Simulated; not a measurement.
# Relaxation: ThTi₂O₆

Launch command:

```bash
dft run input.yaml --threads 2 --pin off --max-ram 3584MiB --backend cpu --events-out ev --progress --plain --runs-dir out
```

The input file (plane waves):

```yaml
crystal:
  lattice:
    - [0.0, 3.874396, 0.0]
    - [4.975722, -1.937198, 0.0]
    - [-1.537074, 1.937198, -6.244556]
  atoms:
    - { symbol: Ti, position: [0.822, 0.2495, 0.6055] }
    - { symbol: Ti, position: [0.178, 0.7505, 0.3945] }
    - { symbol: O, position: [0.298, 0.185, 0.589] }
    - { symbol: O, position: [0.702, 0.815, 0.411] }
    - { symbol: Th, position: [0.0, 0.0, 0.0] }
    - { symbol: O, position: [0.974, 0.634, 0.686] }
    - { symbol: O, position: [0.026, 0.366, 0.314] }
    - { symbol: O, position: [0.66, 0.203, 0.883] }
    - { symbol: O, position: [0.34, 0.797, 0.117] }
  symmetry: { tolerance: 0.0003 }
kpoints:
  mp_grid: { grid: [6, 6, 6], shift: [0, 0, 0] }
magnetization:
  spin_polarized: false
scf:
  occupations: { method: fermi_dirac }
  lower_state_search: "off"
hamiltonian:
  pseudopotentials: { kind: paw }
  xc: pbe
basis:
  ecutwfc: 420
  fft_grid_basis: typed
relax:
  max_steps: 80
  cell: { p_target: 0.0 }
  f_tol: 0.03
output:
  forces: true
  stress: true
  eigenvalues: true
  populations: true
  elf: true
  write_potential: true
  volumetric_format: npy
  dos:
    e_range: [-12, 8]
    de: 0.05
    projected: { site_lists: { O: [O], Th: [Th], Ti: [Ti] } }
  write_density: true
  bader: false
checkpoint:
  read: saved_state
```

Origin of the cell: a database entry, scaled a little.

The smearing width isn't typed, so it takes its default of 0.1 eV.

The saved state is a converged single point of the same cell.

Steps («new basis» is an SCF on plane waves selected anew at the same cell):

| step | ΔF (meV/atom) | max force component (eV/Å) | P (GPa) | volume (Å³) | SCF iterations | step was |
| --- | --- | --- | --- | --- | --- | --- |
| 1 | 0.0 | 1.270 | -2.99 | 120.38 | 7 | accepted |
| 2 | -2.7 | 1.241 | 7.41 | 113.72 | 10 | rejected |
| 3 | -29.6 | 0.660 | -1.00 | 118.93 | 15 | accepted |
| 4 | -36.7 | 0.327 | 1.60 | 117.14 | 8 | accepted |
| 5 | -35.4 | 0.312 | -2.07 | 119.55 | 7 | rejected |
| 6 | -38.2 | 0.043 | 0.16 | 118.06 | 12 | accepted |
| 7 | -38.3 | 0.043 | -0.11 | 118.25 | 6 | accepted |
| 8 | -38.4 | 0.012 | 0.03 | 118.14 | 7 | accepted |
| 9 | -38.4 | 0.017 | -0.01 | 118.19 | 6 | accepted |
| 10 | -38.4 | 0.002 | 0.00 | 118.17 | 6 | accepted |
| 11 | -37.6 | 0.002 | -0.10 | 118.17 | 7 | new basis |
| 12 | -37.6 | 0.005 | -0.01 | 118.09 | 6 | accepted |
| 13 | -37.6 | 0.005 | -0.01 | 118.09 | 7 | new basis |

The starting structure.

Space group C2/m (No. 12); the run's cell has a = 3.874 Å, b = 5.340 Å, c = 6.716 Å, α = 108.54°, β = 73.24°, γ = 111.27°. Shortest distances: O–Ti 1.85 Å, O–Th 2.37 Å, O–O 2.44 Å, Ti–Ti 3.11 Å.

The relaxed structure.

Space group C2/m (No. 12); the run's cell has a = 3.841 Å, b = 5.331 Å, c = 6.647 Å, α = 108.41°, β = 73.21°, γ = 111.11°. Shortest distances: O–Ti 1.86 Å, O–Th 2.33 Å, O–O 2.48 Å, Ti–Ti 3.07 Å.

```xyz
9
Lattice="0.0000 3.8409 0.0000 4.9734 -1.9205 -0.0111 -1.5225 1.9205 -6.1788" Properties=species:S:1:pos:R:3 pbc="T T T"
Ti    0.3390    3.8409   -3.7554
Ti    3.1120    0.0000   -2.4345
O    -0.1478    1.9205   -3.6790
O     3.5987    1.9205   -2.5109
Th    0.0000    0.0000    0.0000
O     2.1303    3.8409   -4.2681
O     1.3207    0.0000   -1.9218
O    -0.3642    3.8409   -5.5035
O     3.8151    0.0000   -0.6864
```

- Free energy lowered by: 37.6 meV/atom
- Volume change: -1.90 %
- Final pressure: -0.01 GPa
- Relaxation steps listed: 13
- Formation energy (elements under the same functional, gases as molecules, uncorrected): -3.329 eV/atom
- Gap on the mesh: 3.05 eV

Caveats: no spin-orbit coupling, though heavy elements are present; the relaxation held the start's symmetry, so the end may be a saddle point.

It ran for 4 min on 2 threads of Arm Neoverse V1 (shared host), peak memory 0.62 GiB, from a saved density.
